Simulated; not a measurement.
## CaGaSiH: where the heat goes in a short trajectory

These are results of DFT PBE, scalar-relativistic, plane waves, PAW, not measurements. Cutoff 420 eV, shifted (0.5, 0.5, 0.5 steps) 2×2×2 k-points, Fermi–Dirac smearing of 0.22 eV. The mesh is coarse. No spin polarisation.

16 atoms start on the lattice sites below (V = 303.8 Å³, 1.10 times the source cell's; static pressure -4.70 GPa, largest force component 0.15 eV/Å) with velocities drawn for 2600 K; constant energy, at which the real crystal may have melted, fixed cell, 51 steps of 1 fs.

```xyz
16
Lattice="4.2232 0.0000 -4.9165 4.2232 0.0000 4.9165 0.0000 -7.3147 0.0000" Properties=species:S:1:pos:R:3 pbc="T T T"
Ca    2.1116   -1.2191    0.0000
Ca    0.0000   -4.8765    0.0000
Ca    6.3347   -1.2191    0.0000
Ca    4.2232   -4.8765    0.0000
Ga    6.3347   -3.6574   -2.1790
Ga    4.2232    0.0000   -2.1790
Ga    2.1116   -3.6574   -2.1790
Ga    4.2232    0.0000    2.7375
Si    4.2232   -2.4382    2.1323
Si    2.1116   -6.0956    2.1323
Si    4.2232   -2.4382   -2.7842
Si    6.3347   -6.0956    2.1323
H     6.3347   -3.6574   -0.3687
H     4.2232    0.0000   -0.3687
H     2.1116   -3.6574   -0.3687
H     4.2232    0.0000    4.5478
```

```csv
t (fs),T (K),kinetic energy (meV/atom),potential energy over the first frame (meV/atom),P with the kinetic part (GPa)
0.0,2600,315.1,0.0,-2.81
3.0,2392,289.9,25.3,-2.15
6.0,1968,238.5,77.3,-1.49
9.0,1800,218.1,97.3,-1.57
12.0,1686,204.3,111.1,-1.80
15.0,1487,180.2,135.2,-1.78
18.0,1260,152.7,162.9,-1.56
21.0,1150,139.3,176.3,-1.35
24.0,1176,142.5,173.0,-1.14
27.0,1203,145.8,169.7,-0.87
30.0,1278,154.8,160.7,-0.83
33.0,1325,160.5,154.8,-0.92
36.0,1225,148.5,166.9,-0.75
39.0,1113,134.9,180.8,-0.55
42.0,1136,137.6,177.7,-0.71
45.0,1030,124.9,190.5,-0.87
48.0,815,98.8,217.0,-0.83
51.0,833,101.0,214.5,-0.80
```

T counts 3N − 3 degrees of freedom. Means over every step of the second half, not only the rows shown: T = 1116 K, kinetic energy 135.2 meV/atom, potential energy 180.3 meV/atom, P = -0.80 GPa.

Task: Does the potential energy follow equipartition for harmonic vibrations?

Result: In a harmonic crystal each vibration holds as much potential as kinetic energy on average, here 135.2 meV/atom. The run has 180.3, a ratio of 1.33. All modes start in phase at zero potential energy, and slow ones that pass their first turning point in this window can alone give an excess; anharmonic motion or disorder setting in would add to it. At constant energy a start from the lattice sites hands about half of the kinetic energy to the potential, so T should settle near 1300 K. The time step adds a little: a Verlet scheme lowers a mode's mean kinetic energy against its potential energy by the factor 1 − (ωΔt)²/4. So short a run gives a rough mean. Electronic entropy is part of the potential energy at this smearing.

Task: Split the rise of pressure into the kinetic part and the rest. Can a thermal Grüneisen parameter be estimated?

Result: The program counts the kinetic part as N k_B T/V = 0.81 GPa. The pressure lies 3.91 GPa over the static one in all, so the forces add 3.10 GPa. For a harmonic mode with ω ∝ V^(−γ) and an amplitude that scales with the cell, the forces add (2γ − 2/3)U/V, which needs no equipartition; when U equals the kinetic energy K, this and the kinetic part 2K/(3V) sum to the Mie–Grüneisen γE_th/V. With U = N × 180.3 meV, γ = 1/3 + V ΔP_forces/(2U) = 1.35, for harmonic vibrations a mean over the modes weighted by their potential energy, for uniform scaling of the cell (in a layered or otherwise anisotropic crystal this differs from γ under hydrostatic pressure). Most solids fall between 1 and 3, and tetrahedral, framework and layered ones often lower; anharmonic motion and pressure swings in a cell of 16 atoms make this value uncertain by tenths or more.

Cost: 1 run of about 13 core-minutes (earlier runs that led there not counted), on Arm Neoverse N1 (shared hosts).